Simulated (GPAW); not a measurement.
Crystal: BPO4.

```xyz
6
Lattice="-2.1660 2.1660 3.3200 2.1660 -2.1660 3.3200 2.1660 2.1660 -3.3200" Properties=species:S:1:pos:R:3 pbc="T T T"
P     0.0000    0.0000    0.0000
O     3.2057    0.5978   -0.8698
O     1.5682    1.0397    4.1898
O    -1.0397    1.5682    2.4502
O     0.5978    1.1263    0.8698
B     0.0000    2.1660    1.6600
```

* Program: GPAW 26.7.0
* Task: relaxation of cell and atoms
* Functional: PBE
* Dispersion: D4
* Potentials or basis: GPAW PAW data sets (gpaw-data 1.2.1)
* Cutoff: 800 eV
* Basis: pw
* k mesh: 5 × 5 × 5
* Occupations: fermi-dirac, width 0.05 eV
* Spin: no spin polarisation

At the start: pressure 7.8 GPa; volume 10.38 Å³/atom.

Question: How do energy, volume and symmetry change on relaxing?

Answer: Over 14 steps the energy falls by 17.8 meV/atom and the volume is 10.60 Å³/atom (+2.1 %); space group I-4 (No. 82, to 0.05 Å).

Step by step:
```csv
step,energy change (eV),largest force (eV/Å),pressure (GPa),volume (Å³)
1,0.0000,1.1509,7.83,62.30
2,-0.0579,0.5445,6.43,62.53
3,-0.0921,0.3650,3.30,62.90
4,-0.1044,0.1318,0.46,63.22
5,-0.1052,0.0624,0.15,63.25
6,-0.1056,0.0504,0.08,63.27
7,-0.1058,0.0522,0.12,63.29
8,-0.1061,0.0339,0.20,63.31
9,-0.1061,0.0165,0.25,63.33
10,-0.1062,0.0216,0.27,63.35
11,-0.1064,0.0411,0.26,63.41
12,-0.1066,0.0514,0.19,63.50
13,-0.1070,0.0365,0.06,63.60
14,-0.1070,0.0116,-0.01,63.63
```

Final structure:
```yaml
crystal:
  lattice:
    - [-2.17827, 2.17826, 3.35238]
    - [2.17825, -2.17827, 3.35238]
    - [2.17827, 2.17827, -3.35239]
  atoms:
    - { symbol: P, position: [0.00000, 0.00000, 0.00000] }
    - { symbol: O, position: [0.01751, 0.61264, 0.88462] }
    - { symbol: O, position: [0.86711, 0.98249, 0.59513] }
    - { symbol: O, position: [0.72801, 0.13289, 0.11538] }
    - { symbol: O, position: [0.38737, 0.27199, 0.40488] }
    - { symbol: B, position: [0.75000, 0.25000, 0.50000] }
```

Caveat: the k mesh is coarse; the real-space grid changes only in steps as the cell moves.

Timing: the PBE+D4 cell relaxation behind this (6 atoms in its input) needed 40 min of wall time on one thread of Arm Neoverse N1. The host was shared, so the time is rough.
